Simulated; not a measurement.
Input and command of a calculation (plane waves; scalar-relativistic PAW potentials unless the input names others):

```yaml
crystal:
  lattice:
    - [-2.1096324787, 2.1096324787, 5.8143610058]
    - [2.1096324787, -2.1096324787, 5.8143610058]
    - [2.1096324787, 2.1096324787, -5.8143610058]
  atoms:
    - { symbol: Sr, position: [0.0, 0.0, 0.0] }
    - { symbol: As, position: [0.6441043755, 0.6441043755, 0.0] }
    - { symbol: As, position: [0.3558956245, 0.3558956245, 0.0] }
    - { symbol: Ru, position: [0.25, 0.75, 0.5] }
    - { symbol: Ru, position: [0.75, 0.25, 0.5] }
basis:
  ecutrho_ratio: 6
kpoints:
  mp_grid: { grid: [12, 12, 12] }
hamiltonian:
  xc: pbe
scf:
  occupations: { method: gaussian, width: 0.1 }
output:
  forces: true
  eigenvalues: true
  stress: true
accuracy: high
```

```bash
dft run input.yaml --threads 2 --pin off --max-ram 5120MiB --backend cpu --events-out ev --progress --plain --runs-dir out
```

Abridged log:
```
Basis set: ecut = 420 eV, 1991 PW (Γ), FFT grids on a1+a3, a2+a3, a3, exchange–correlation on 90×90×128 points (8 copies of the dense FFT grid, shifted against one another)
Bands: 44, of which v1, the nominal top of the filled ones, is band 36 counted from 1 (35 counted from 0)
Symmetry: 16 space group operations
k-points: 163 of 1728
SCF iter   1: F=—  HF=-25017.140459 eV  |F-HF|=—  |Δ(HF+E_count)|=         —  Δρ=3.90e-3  dr2=4.40e-2  ethr=1.77e-3  ⟨swp⟩=7.5  Hψ=30388  notcnv=0
SCF iter   2: F=—  HF=-25017.145731 eV  |F-HF|=—  |Δ(HF+E_count)|=   5.27e-3  Δρ=1.92e-3  dr2=5.23e-3  ethr=6.11e-5  ⟨swp⟩=1.9  Hψ=9408  notcnv=0  defer=5
SCF iter   3: F=—  HF=-25017.145522 eV  |F-HF|=—  |Δ(HF+E_count)|=   2.10e-4  Δρ=8.47e-4  dr2=2.21e-3  ethr=7.26e-6  ⟨swp⟩=1.5  Hψ=7332  notcnv=0  defer=5
SCF iter   4: F=—  HF=-25017.145326 eV  |F-HF|=—  |Δ(HF+E_count)|=   1.96e-4  Δρ=4.18e-4  dr2=4.98e-4  ethr=3.07e-6  ⟨swp⟩=2.0  Hψ=7963  notcnv=0  defer=5
SCF iter   5: F=—  HF=-25017.145284 eV  |F-HF|=—  |Δ(HF+E_count)|=   4.22e-5  Δρ=1.64e-4  dr2=8.78e-5  ethr=6.91e-7  ⟨swp⟩=2.6  Hψ=10985  notcnv=0  defer=5
SCF iter   6: F=—  HF=-25017.145264 eV  |F-HF|=—  |Δ(HF+E_count)|=   1.95e-5  Δρ=6.77e-5  dr2=1.45e-5  ethr=1.22e-7  ⟨swp⟩=2.0  Hψ=11145  notcnv=0  defer=5
SCF iter   7: F=—  HF=-25017.145262 eV  |F-HF|=—  |Δ(HF+E_count)|=   2.65e-6  Δρ=2.28e-5  dr2=1.46e-6  ethr=2.01e-8  ⟨swp⟩=2.5  Hψ=11126  notcnv=0  defer=5
SCF iter   8: F=—  HF=-25017.145261 eV  |F-HF|=—  |Δ(HF+E_count)|=   2.82e-7  Δρ=8.50e-6  dr2=2.31e-7  ethr=2.02e-9  ⟨swp⟩=2.0  Hψ=9272  notcnv=0  defer=5
SCF iter   9: F=-25017.145261 eV  HF=-25017.145261 eV  |F-HF|=3.83e-8  |Δ(HF+E_count)|=   3.05e-8  Δρ=3.93e-6  dr2=4.54e-8  ethr=1.39e-10  ⟨swp⟩=9.3  Hψ=28489  notcnv=0
SCF iter  10: F=—  HF=-25017.145261 eV  |F-HF|=—  |Δ(HF+E_count)|=   8.71e-9  Δρ=5.82e-7  dr2=3.70e-10  ethr=6.30e-11  ⟨swp⟩=2.0  Hψ=9346  notcnv=0
SCF iter  11: F=-25017.145261 eV  HF=-25017.145261 eV  |F-HF|=7.28e-12  |Δ(HF+E_count)|=  3.64e-11  Δρ=1.57e-7  dr2=3.64e-11  ethr=1.00e-12  ⟨swp⟩=5.0  Hψ=27427  notcnv=0
SCF 1 converged in 11 iterations: F = -25017.145261 eV  dr2 = 3.64e-11
SCF converged after 11 iterations
Free energy (F): -25017.145261 eV
Harris-Foulkes:  -25017.145261 eV  (|F-HF|=7.28e-12)
Internal energy: -25017.136602 eV  (E = F + TS)
E sigma→0 (E₀):  -25017.140931 eV
Entropy (-TS):   -0.008660 eV (-1.732 meV/atom)
Fermi energy:    13.391229 eV
--- Forces (eV/Å), atoms counted from 1 ---
  atom   1  Sr     0.00000000     0.00000000     0.00000000
  atom   2  As     0.00000000     0.00000000    -0.00641240
  atom   3  As     0.00000000     0.00000000     0.00641240
  atom   4  Ru     0.00000000     0.00000000     0.00000000
  atom   5  Ru     0.00000000     0.00000000     0.00000000
--- Stress (GPa, compression-positive) ---
       -2.009838       0.000000       0.000000
        0.000000      -2.009838       0.000000
        0.000000       0.000000      -1.913590
  P = ⅓ Tr σ = -1.9778 GPa (-19.778 kbar)
```

Apart from outputs, empty bands and the relaxation, which only the reference makes, the input differs from a reference run on usual settings in basis.ecutrho_ratio: not typed → 6; accuracy: not typed → "high"; basis.ecutwfc: 420 → not typed. The reference, at the same geometry, ended its own course with pressure -1.98 GPa, largest force 0.006 eV/Å, no gap on the mesh. This run converged in 11 SCF iterations with an energy at zero smearing within 0.01 meV/atom of the reference's, pressure -1.98 GPa, largest force 0.006 eV/Å, no gap on the mesh.

The run took 28 s on 2 threads of Arm Neoverse V1, on a shared host, peak memory 0.83 GiB.